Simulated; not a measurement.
Crystal: NaMgF3.

```
CELL_PARAMETERS angstrom
3.95084 0.00000 0.00000
0.00000 3.95084 0.00000
0.00000 0.00000 3.95084
ATOMIC_POSITIONS crystal
Mg 0.50000 0.50000 0.50000
Na 0.00000 0.00000 0.00000
F 0.00000 0.50000 0.50000
F 0.50000 0.00000 0.50000
F 0.50000 0.50000 0.00000
```

The cell comes from a database or a generator and needn't be the stable form of this composition.

* Program: an electronic-structure code
* Task: relaxation of cell and atoms
* Functional: PBEsol
* Dispersion: D4
* Potentials or basis: built-in PAW
* Cutoff: 420 eV (not typed: the program's choice for these potentials)
* k mesh: 7 × 7 × 7
* Occupations: fermi-dirac, width 0.05 eV
* Spin: no spin polarisation

At the start: volume 12.33 Å³/atom.

**Question.** Where does the relaxation end?

**Answer.** It ends after 7 steps and the volume is 11.85 Å³/atom (-3.9 %); space group Pm-3m (No. 221, to 0.05 Å).

Step by step:
| step | energy change (eV) | largest force (eV/Å) | volume (Å³) |
| --- | --- | --- | --- |
| 1 | 0.0000 | 0.0000 | 61.67 |
| 2 | -0.0165 | 0.0000 | 60.73 |
| 3 | -0.0287 | 0.0000 | 59.37 |
| 4 | -0.0284 | 0.0000 | 59.43 |
| 5 | -0.0217 | 0.0000 | 59.43 |
| 6 | -0.0225 | 0.0000 | 59.24 |
| 7 | -0.0218 | 0.0000 | 59.24 |

Final structure:
```yaml
crystal:
  lattice:
    - [3.89837, 0.00000, 0.00000]
    - [0.00000, 3.89837, 0.00000]
    - [0.00000, 0.00000, 3.89837]
  atoms:
    - { symbol: Mg, position: [0.50000, 0.50000, 0.50000] }
    - { symbol: Na, position: [0.00000, 0.00000, 0.00000] }
    - { symbol: F, position: [0.00000, 0.50000, 0.50000] }
    - { symbol: F, position: [0.50000, 0.00000, 0.50000] }
    - { symbol: F, position: [0.50000, 0.50000, 0.00000] }
```

Caveat: the plane-wave basis is chosen anew once the cell has moved, so the energies of steps on either side of that aren't comparable; the pressure holds a Pulay correction of +0.6 GPa for the finite cutoff; the PAW data sets come from PBE, with cores solved anew for the run's functional, which leaves a small shift of forces and pressure.

The PBEsol+D4 cell relaxation behind this (5 atoms in its input) took 5 s (wall time) on 2 threads of Intel Xeon 6975P-C (Granite Rapids), with a peak memory of 0.41 GiB. Command: `dft run input.yaml --threads 2 --pin off --max-ram 5632MiB --backend cpu --events-out ev --progress --plain --runs-dir out`. The host was shared, so the time is rough. The program was a development build.
